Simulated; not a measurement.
**LaGe (Cmcm): zero-pressure volume and bulk modulus with PBEsol**

An exercise on one series of results from a longer session: the logs are not shown, and one member is left open.

Method: DFT PBEsol, scalar-relativistic, plane waves, PAW.

1 further run of the same task is left out (set aside as unsound or not needed).

## The system as given

Symmetry: Cmcm, No. 63, orthorhombic system. The conventional cell has a = 4.564 Å, b = 13.756 Å, c = 6.743 Å, α = 90.00°, β = 90.00°, γ = 90.00°. Around La (site symmetry m2m) lie 8 Ge at 3.15 to 3.32 Å and 5 La at 3.62 to 3.86 Å. Around La (site symmetry m2m) lie 6 Ge at 3.16 to 3.17 Å. Around Ge (site symmetry m) lie 2 Ge at 2.64 to 2.81 Å.

Structure file:

```
CELL_PARAMETERS angstrom
2.28183 -6.87782 0.00000
2.28183 6.87782 0.00000
0.00000 0.00000 6.74319
ATOMIC_POSITIONS crystal
La 0.95226 0.04774 0.75000
La 0.04774 0.95226 0.25000
La 0.77396 0.22604 0.25000
La 0.22604 0.77396 0.75000
Ge 0.59871 0.40129 0.55436
Ge 0.40129 0.59871 0.05436
Ge 0.40129 0.59871 0.44564
Ge 0.59871 0.40129 0.94564
```

At PBE, an earlier run found 1.34 GPa for this cell of 26.457 Å³/atom (6×6×4 mesh), a metal on this mesh.

The first run:

File input.yaml:

```yaml
crystal:
  lattice:
    - [2.2818298418, -6.8778185006, 0.0]
    - [2.2818298418, 6.8778185006, 0.0]
    - [0.0, 0.0, 6.7431899101]
  atoms:
    - { symbol: La, position: [0.9522568142, 0.0477431858, 0.75] }
    - { symbol: La, position: [0.0477431858, 0.9522568142, 0.25] }
    - { symbol: La, position: [0.7739568361, 0.2260431639, 0.25] }
    - { symbol: La, position: [0.2260431639, 0.7739568361, 0.75] }
    - { symbol: Ge, position: [0.5987086911, 0.4012913089, 0.5543622813] }
    - { symbol: Ge, position: [0.4012913089, 0.5987086911, 0.0543622813] }
    - { symbol: Ge, position: [0.4012913089, 0.5987086911, 0.4456377187] }
    - { symbol: Ge, position: [0.5987086911, 0.4012913089, 0.9456377187] }
basis:
  ecutwfc: 420
  ecutrho_ratio: 4
kpoints:
  mp_grid: { grid: [6, 6, 4] }
hamiltonian:
  xc: pbesol
scf:
  occupations: { method: gaussian, width: 0.05 }
output:
  forces: true
  stress: true
  eigenvalues: true
relax:
  f_tol: 0.02
  max_steps: 40
  cell: { stress_tol: 0.2, fix: [volume] }
```

Launch:

```bash
dft run input.yaml --threads 8 --pin off --max-ram 12288MiB --backend cpu --events-out ev --progress --plain --runs-dir out
```

Among the steps run: At the given cell; Stepping to 26.172 Å³/atom; Stepping to 25.812 Å³/atom; Volume × 0.98 of the new zero; Volume × 1.02 of the new zero; Volume × 0.96 of the new zero; Volume × 1.04 of the new zero.

One of the session's tables, all rows but one given; the rest of the session is left out.

It belongs to the step «Energy and pressure against volume». 

| volume (Å³/atom) | energy (meV/atom) | pressure (GPa) |
| --- | --- | --- |
| 24.780 | 9.42 | 2.98 |
| 25.296 | 2.30 | 1.43 |
| 25.812 | 0.00 | -0.01 |
| 26.329 | ? | ? |
| 26.845 | 8.32 | -2.50 |

**Question.** Estimate the row for volume (Å³/atom) = 26.329.

Worked estimate for «energy (meV/atom)». A straight line through the neighbours (25.812, 0.00) and (26.845, 8.32) gives 0.00 + (8.32 − 0.00) × (26.329 − 25.812) / (26.845 − 25.812) = 4.16; a parabola fitted to 3 rows on both sides gives 2.01.

As computed: energy (meV/atom): 2.14; pressure (GPa): -1.31. In «energy (meV/atom)» the line misses by +2.02 and the parabola by -0.13.

Wall times with 8 atoms in the input, where recorded: PBE fixed-volume relaxation, 20 s; PBEsol fixed-volume relaxation (7 runs), 20 to 24 s each. They ran on 8 threads of Arm Neoverse V2. Each time covers all that its run computed. The hosts were shared, so the times are rough. The program was a development build.
